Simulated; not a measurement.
## Molecular dynamics of Bi$_{2}$Ir

input.yaml

```yaml
accuracy: low
crystal:
  lattice:
    - [7.16046, 0.0, 0.0]
    - [0.0, 7.065823, 0.0]
    - [-3.13269, 0.0, 6.536281]
  atoms:
    - { symbol: Bi, position: [0.3467099, 0.6397829, 0.1742376] }
    - { symbol: Bi, position: [0.6532901, 0.1397829, 0.3257624] }
    - { symbol: Bi, position: [0.6532901, 0.3602171, 0.8257624] }
    - { symbol: Bi, position: [0.3467099, 0.8602171, 0.6742376] }
    - { symbol: Bi, position: [0.1458139, 0.3614424, 0.3783915] }
    - { symbol: Bi, position: [0.8541861, 0.8614424, 0.1216085] }
    - { symbol: Bi, position: [0.8541861, 0.6385576, 0.6216085] }
    - { symbol: Bi, position: [0.1458139, 0.1385576, 0.8783915] }
    - { symbol: Ir, position: [0.2712657, 0.0011897, 0.2890062] }
    - { symbol: Ir, position: [0.7287343, 0.5011897, 0.2109938] }
    - { symbol: Ir, position: [0.7287343, 0.9988103, 0.7109938] }
    - { symbol: Ir, position: [0.2712657, 0.4988103, 0.7890062] }
basis:
  ecutwfc: 420.0
kpoints:
  mp_grid: { grid: [2, 2, 2] }
hamiltonian:
  xc: pbe
scf:
  occupations: { method: fermi_dirac, width: 0.3 }
  lower_state_search: "off"
md:
  timestep: 3
  n_steps: 470
  ensemble: nvt_langevin
  temperature: 300.0
  initial_velocities: maxwell_boltzmann
  seed: 858270
  friction: 0.02
  temperature_schedule: [{ n_steps: 470, end_temperature: 3500.0 }]
```

Launched with:

```bash
$ dft run input.yaml --threads 2 --pin off --max-ram 5120MiB --backend cpu --events-out ev --progress --plain --runs-dir out
```

It starts from an unrelaxed structure (largest force component 0.30 eV/Å).

Output, in part (step lines):

```
md step     0: t =     0.00 fs  T =   275.0 K (target 300.0 K)  F+E_penalty+E_count = -146914.06938022 eV  E_kin = 0.426558 eV  (8 SCF iters)
md step     1: t =     3.00 fs  T =   268.6 K (target 303.4 K)  F+E_penalty+E_count = -146914.06901019 eV  E_kin = 0.416690 eV  (6 SCF iters)
md step     2: t =     6.00 fs  T =   268.0 K (target 310.2 K)  F+E_penalty+E_count = -146914.06621013 eV  E_kin = 0.415658 eV  (6 SCF iters)
md step     3: t =     9.00 fs  T =   221.3 K (target 317.0 K)  F+E_penalty+E_count = -146914.06165366 eV  E_kin = 0.343268 eV  (6 SCF iters)
md step     4: t =    12.00 fs  T =   234.4 K (target 323.8 K)  F+E_penalty+E_count = -146914.05684405 eV  E_kin = 0.363569 eV  (6 SCF iters)
md step     5: t =    15.00 fs  T =   172.5 K (target 330.6 K)  F+E_penalty+E_count = -146914.05194024 eV  E_kin = 0.267614 eV  (5 SCF iters)
md step     6: t =    18.00 fs  T =   189.7 K (target 337.4 K)  F+E_penalty+E_count = -146914.04637973 eV  E_kin = 0.294181 eV  (5 SCF iters)
md step     7: t =    21.00 fs  T =   194.8 K (target 344.3 K)  F+E_penalty+E_count = -146914.04029973 eV  E_kin = 0.302087 eV  (5 SCF iters)
[... lines left out ...]
md step   468: t =  1404.00 fs  T =  4288.7 K (target 3483.0 K)  F+E_penalty+E_count = -146909.47065787 eV  E_kin = 6.652355 eV  (6 SCF iters)
md step   469: t =  1407.00 fs  T =  3602.7 K (target 3489.8 K)  F+E_penalty+E_count = -146909.46184048 eV  E_kin = 5.588170 eV  (6 SCF iters)
md step   470: t =  1410.00 fs  T =  4057.0 K (target 3496.6 K)  F+E_penalty+E_count = -146909.38269948 eV  E_kin = 6.292939 eV  (7 SCF iters)
```

The steps, from the saved trajectory:

```tsv
time (fs)	T (K)	potential energy less start (eV)
0.0	275	0.000
45.0	486	0.111
90.0	413	0.364
135.0	328	0.383
180.0	747	0.589
225.0	677	0.870
270.0	549	0.626
315.0	874	0.817
360.0	964	1.309
405.0	1535	1.421
450.0	1503	1.023
495.0	1298	1.439
540.0	1444	1.499
585.0	980	1.638
630.0	1279	1.646
675.0	1570	1.748
720.0	2064	2.064
765.0	2368	1.999
810.0	1929	2.170
855.0	1719	2.199
900.0	1506	2.922
945.0	2692	2.251
990.0	2986	3.638
1035.0	2890	3.999
1080.0	2462	3.394
1125.0	2703	3.148
1170.0	2281	3.879
1215.0	2120	5.093
1260.0	5786	4.472
1305.0	2341	5.463
1350.0	3681	4.702
1395.0	4296	4.797
```

All steps were run. The schedule's set-point averaged 2700 K over the second half and the system 2819 K. A run of 1.4 ps of so small a system gives no equilibrium averages. Limits of this set-up: coarse k mesh, low accuracy level.

Mean squared displacements from the first frame to the last, about the centre of mass: Bi 0.29 Å², Ir 0.50 Å².

Last frame:

```xyz
12
Lattice="7.1605 0.0000 0.0000 0.0000 7.0658 0.0000 -3.1327 0.0000 6.5363" Properties=species:S:1:pos:R:3
Bi 2.046 3.775 0.449
Bi 3.667 1.210 1.603
Bi 1.576 2.708 4.840
Bi 0.228 5.536 4.426
Bi 0.022 1.856 2.100
Bi 5.584 6.486 0.177
Bi 3.964 4.561 3.286
Bi -1.709 0.643 4.935
Ir 0.644 -0.870 1.805
Ir 5.055 3.322 1.000
Ir 3.026 6.994 3.575
Ir -1.000 3.082 3.943
```

Run time: 29 min on 2 threads of Intel(R) Xeon(R) Gold 6455B (Sapphire Rapids), with other jobs on the host, peak memory 1.1 GiB.
